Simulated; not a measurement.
**What moves the pressure of YAu?**

```
CELL_PARAMETERS angstrom
3.58665 0.00000 0.00000
0.00000 3.58665 0.00000
0.00000 0.00000 3.58665
ATOMIC_POSITIONS crystal
Y 0.50000 0.50000 0.50000
Au 0.00000 0.00000 0.00000
```

Atoms are numbered in the order listed.

Structure from Materials Project entry mp-11261 (possibly hypothetical), not relaxed further.

The calculation used DFT, PBE, all-electron LAPW, scalar-relativistic.

The runs use a Γ-centred 10×10×10 k mesh, Fermi–Dirac smearing of 0.03 eV, basis error target 0.25 meV/atom, no spin polarisation.

Spin–orbit coupling is off unless a change turns it on.

In this reference run the pressure is 1.5 GPa (positive in compression). Each change below is made alone, on the same k mesh, with fractional coordinates held unless an atom is moved; x, y and z are the Cartesian axes.

Question: Order the changes by the shift of the pressure, most negative first.
A. spin-orbit coupling on
B. z strained by -1 % at fixed volume
C. functional r2scan
D. x and y strained by -1 %, z held
E. functional lda
F. functional pbesol

Answer: E (-6.9 GPa), F (-4.2 GPa), C (-1.5 GPa), A (-0.7 GPa), B (0.0 GPa), D (+2.0 GPa).

Cost: 7 timed runs behind this (inputs of 2 atoms) needed 16 s to 5.3 min of wall time each (median 30 s), on one thread (processor not recorded). The program was a development build.
